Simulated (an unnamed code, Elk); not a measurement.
# AgCl: the valence top measured from core levels

```
CELL_PARAMETERS angstrom
1.87091 -5.55660 0.00000
1.87091 5.55660 0.00000
0.00000 0.00000 3.92404
ATOMIC_POSITIONS crystal
Ag 0.39656 0.60344 0.75000
Ag 0.60344 0.39656 0.25000
Cl 0.86545 0.13455 0.25000
Cl 0.13455 0.86545 0.75000
```

Atom numbers follow the list: Ag1, Ag2, Cl3, Cl4.

Structure from Materials Project entry mp-570858 (possibly hypothetical), not relaxed further.

The calculation used DFT, PBE, all-electron APW+lo, Dirac cores, scalar-relativistic bands in Elk 11.2.3 with local patches.

Sampling and basis: a Γ-centred 8×8×7 k mesh, Fermi–Dirac smearing of 0.0272 eV, R·Kmax = 8 on the mean sphere radius, lmax = 10, no spin polarisation; local orbitals for empty d or f shells were added to the species files; the unnamed code's LAPW agrees with Elk's plain run of this crystal within 0.15 eV in the gap (where the two part, Elk's levels and gaps are left out).

The cell is scaled evenly. Fractional coordinates are held (clamped ions).

Sphere radii are held at Ag 2.58, Cl 2.18 bohr; cores are solved by the Dirac equation on point nuclei.

Only quantities that a quadratic follows smoothly over the whole series are listed; rougher ones are left out.

```tsv
ln(V/Vcell)	Ag 3d5/2 below the valence top (eV)	Cl 2p3/2 below the valence top (eV)
-0.0619	351.010	184.504
-0.0408	350.934	184.420
-0.0202	350.863	184.339
-0.0101	350.829	184.299
0.0000	350.798	184.262
0.0198	350.733	184.183
0.0392	350.673	184.108
0.0583	350.616	184.036
```

**Question.** Fit the series: how does the valence top move against each core level?

**Answer.** Least-squares fits y = p0 + p1 x + p2 x² to the rows give Ag 3d5/2 below the valence top (eV): p1 = -3.26, p2 = 2.9; Cl 2p3/2 below the valence top (eV): p1 = -3.89, p2 = 0.68. Were the core levels fixed on an absolute scale, p1 would be the deformation potential of the valence top; they shift too, and differently on each atom.

**Question.** One run, at ln(V/Vcell) = 0.0100, is withheld. Predict its row.

**Answer.** The fits give 350.764, 184.221; the run gave 350.764, 184.221.

Wall time of the runs with 4 atoms in the input: unnamed code, 1.8 min. They ran on one thread of various Arm Neoverse and Intel Xeon processors (where recorded). Some hosts were shared with other jobs. The unnamed code was a development build.
